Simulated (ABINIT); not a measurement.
Crystal: NbRu.

```
Ru Nb
1.0
     3.00000    0.00000    0.00000
     0.00000    3.00000    0.00000
     0.00000    0.00000    3.38000
Ru Nb
1 1
Direct
  0.50000 0.50000 0.50000
  0.00000 0.00000 0.00000
```

| Property | Result |
| --- | --- |
| Program | ABINIT 10.8.3 (patched build) |
| Task | relaxation of cell and atoms |
| Functional | PBEsol |
| Potentials or basis | JTH PAW PBE v2.0 |
| Cutoff | 435 eV |
| k mesh | 9 × 9 × 8 |
| Occupations | fermi-dirac, width 0.05 eV |
| Spin | no spin polarisation |

At the start: pressure 4.7 GPa; volume 15.21 Å³/atom.

Q: Where does the relaxation end?

A: Over 6 steps the energy falls by 5.4 meV/atom and the volume is 15.49 Å³/atom (+1.8 %); space group P4/mmm (No. 123, to 0.05 Å).

The path:
| step | energy change (eV) | largest force (eV/Å) | pressure (GPa) | volume (Å³) |
| --- | --- | --- | --- | --- |
| 1 | 0.0000 | 0.0000 | 4.74 | 30.42 |
| 2 | -0.0083 | 0.0000 | 0.89 | 30.86 |
| 3 | -0.0094 | 0.0000 | -0.16 | 30.99 |
| 4 | -0.0103 | 0.0000 | -0.62 | 31.05 |
| 5 | -0.0108 | 0.0000 | -0.36 | 31.02 |
| 6 | -0.0109 | 0.0000 | -0.04 | 30.98 |

Final structure:
```
CELL_PARAMETERS angstrom
3.03612 0.00000 0.00000
0.00000 3.03612 0.00000
0.00000 0.00000 3.36048
ATOMIC_POSITIONS crystal
Ru 0.50000 0.50000 0.50000
Nb 0.00000 0.00000 0.00000
```

Caveat: the PAW data sets were made with another functional, which shifts forces and pressure a little.

Timing: the PBEsol cell relaxation behind this (2 atoms in its input) took 3.4 min of wall time on one thread of Arm Neoverse V1. The command was `abinit run.abi > log 2>&1`. The host was shared with other jobs, which can slow a run.
